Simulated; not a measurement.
SiC (F-43m): PBEsol against LDA and r²SCAN

```xyz
2
Lattice="0.0000 2.1784 2.1784 2.1784 0.0000 2.1784 2.1784 2.1784 0.0000" Properties=species:S:1:pos:R:3 pbc="T T T"
Si    0.0000    0.0000    0.0000
C     3.2676    3.2676    3.2676
```

This cell (10.34 Å³ an atom) was relaxed by PAW under PBEsol, and each functional gets its own cell relaxed so. Quantity: elastic moduli (Hill averages, relaxed ions; θ_D from sound speeds over directions).

Runs: (1) PBEsol, all-electron LAPW, scalar-relativistic; k mesh 10×10×10, strains of ±0.005, fixed occupations, basis error target 0.5 meV/atom. (2) LDA, all-electron LAPW, scalar-relativistic; k mesh 8×8×8, strains of ±0.005, fixed occupations, basis error target 0.5 meV/atom. (3) r²SCAN, all-electron LAPW, scalar-relativistic; k mesh 10×10×10, strains of ±0.003, fixed occupations, basis error target 1 meV/atom.

Under PBEsol: B = 221 GPa, G = 187 GPa, C11 = 390 GPa, C44 = 243 GPa, ν = 0.170, θ_D = 1135 K.

**Question.** Which way does LDA move the volume, and by how much?

**Answer.** a = 4.329 Å, 10.14 Å³ an atom: 1.9 % smaller.

**Question.** What does LDA give for these quantities?

**Answer.** 

```csv
quantity,PBEsol,LDA,change
B,221 GPa,229 GPa,+4 %
G,187 GPa,193 GPa,+4 %
C11,390 GPa,403 GPa,+4 %
C44,243 GPa,252 GPa,+4 %
ν,0.170,0.171,under 1 %
θ_D,1135 K,1151 K,+1 %
```

**Question.** Which way does r²SCAN move the volume, and by how much?

**Answer.** a = 4.356 Å, 10.33 Å³ an atom: the same within 0.1 %.

**Question.** What does r²SCAN give for these quantities?

**Answer.** 

```
quantity   PBEsol   r²SCAN  change
       B  221 GPa  227 GPa    +3 %
       G  187 GPa  203 GPa    +9 %
     C11  390 GPa  413 GPa    +6 %
     C44  243 GPa  261 GPa    +7 %
       ν    0.170    0.155    -9 %
     θ_D   1135 K   1182 K    +4 %
```

Keep in mind: constants at zero field, no piezoelectric stiffening.

Wall times with 2 atoms in the input: r2SCAN elastic-constant run, 2.3 min on one thread of Arm Neoverse V2; PBEsol elastic-constant run, 2.8 min on one thread of Arm Neoverse V2; LDA elastic-constant run, 3.6 min on one thread of AMD EPYC 7R43 (Zen 3). Launch command: `dft run input.yaml --threads 1 --pin off --max-ram 2560MiB --backend cpu --events-out ev --progress --plain --runs-dir out`. This isn't a like-for-like benchmark. The hosts were shared with other jobs. The program was a development build.
